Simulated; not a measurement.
**LaGe (Cmcm): equation of state**

One table from this session's results is given with a row withheld; the runs are named, their logs left out.

Method: DFT PBE, scalar-relativistic, plane waves, PAW.

1 further run of the same task is left out (it didn't finish).

**The starting structure**

It takes space group Cmcm (No. 63, orthorhombic). The conventional cell has a = 4.587 Å, b = 13.898 Å, c = 6.781 Å, α = 90.00°, β = 90.00°, γ = 90.00°. La (site symmetry m2m) has 8 Ge at 3.17 to 3.34 Å and 5 La at 3.63 to 3.90 Å as nearest neighbours. Around La (site symmetry m2m) lie 6 Ge at 3.18 to 3.19 Å. Ge (site symmetry m) has 2 Ge at 2.65 to 2.85 Å as nearest neighbours.

Coordinates:

```
CELL_PARAMETERS angstrom
2.29371 -6.94882 0.00000
2.29371 6.94882 0.00000
0.00000 0.00000 6.78058
ATOMIC_POSITIONS crystal
La 0.95298 0.04702 0.75000
La 0.04702 0.95298 0.25000
La 0.77427 0.22573 0.25000
La 0.22573 0.77427 0.75000
Ge 0.59894 0.40106 0.55456
Ge 0.40106 0.59894 0.05456
Ge 0.40106 0.59894 0.44544
Ge 0.59894 0.40106 0.94544
```

This cell comes from an earlier session at PBE: 27.018 Å³/atom at 0.00 GPa, on a 8×8×4 mesh.

Volume factors to run: 0.980, 1.020, 0.960, 1.040, 1.070, 1.100, 0.945.

The first run:

Input file input.yaml:

```yaml
crystal:
  lattice:
    - [2.2783144176, -6.9021813661, 0.0]
    - [2.2783144176, 6.9021813661, 0.0]
    - [0.0, 0.0, 6.7350683579]
  atoms:
    - { symbol: La, position: [0.9529807071, 0.0470192929, 0.75] }
    - { symbol: La, position: [0.0470192929, 0.9529807071, 0.25] }
    - { symbol: La, position: [0.7742701269, 0.2257298731, 0.25] }
    - { symbol: La, position: [0.2257298731, 0.7742701269, 0.75] }
    - { symbol: Ge, position: [0.5989352571, 0.4010647429, 0.554559304] }
    - { symbol: Ge, position: [0.4010647429, 0.5989352571, 0.054559304] }
    - { symbol: Ge, position: [0.4010647429, 0.5989352571, 0.445440696] }
    - { symbol: Ge, position: [0.5989352571, 0.4010647429, 0.945440696] }
basis:
  ecutwfc: 420
  ecutrho_ratio: 4
kpoints:
  mp_grid: { grid: [8, 8, 4] }
hamiltonian:
  xc: pbe
scf:
  occupations: { method: gaussian, width: 0.05 }
output:
  forces: true
  stress: true
  eigenvalues: true
relax:
  f_tol: 0.01
  max_steps: 40
  cell: { stress_tol: 0.1, fix: [volume] }
```

Started as:

```
> dft run input.yaml --threads 4 --pin off --max-ram 8192MiB --backend cpu --events-out ev --progress --plain --runs-dir out
```

Steps of the session up to this table: Scaling the volume by 0.980; Scaling the volume by 1.020; Scaling the volume by 0.960; Scaling the volume by 1.040; Volume × 1.070; At 1.100 of the relaxed volume; Scaling the volume by 0.945.

One table of the session follows, with a row left open; its other results are not shown here.

```
volume (Å³/atom)  energy (meV/atom)  pressure (GPa)
          25.532              17.21            3.88
          25.937               8.87            2.72
          26.478               2.14            1.30
          27.018               0.00            0.00
          27.559               2.02           -1.18
          28.099                  ?               ?
          28.909              22.52           -3.59
          29.720              43.48           -4.70
```

**Question.** Estimate the row for volume (Å³/atom) = 28.099.

Worked estimate for «energy (meV/atom)». A straight line through the neighbours (27.559, 2.02) and (28.909, 22.52) gives 2.02 + (22.52 − 2.02) × (28.099 − 27.559) / (28.909 − 27.559) = 10.22; a parabola fitted to 4 rows on both sides gives 7.98.

The run gave: energy (meV/atom): 7.78; pressure (GPa): -2.23. In «energy (meV/atom)» the line misses by +2.44 and the parabola by +0.20.

volume (Å³/atom), energy (meV/atom) and a bar:
```
    25.53       17.2 ############
    25.94        8.9 ######
    26.48        2.1 #
    27.02        0.0 
    27.56        2.0 #
    28.10        7.8 #####
    28.91       22.5 ################
    29.72       43.5 ##############################
```

Wall time of the runs with 8 atoms in the input, where recorded: PBE fixed-volume relaxation (7 runs), 42 to 86 s each; PBE single point, 62 s. They ran on 4 threads of Intel Xeon Platinum 8488C (Sapphire Rapids). The times give a sense of scale, and aren't a controlled comparison. The hosts were shared, and the program was a development build.
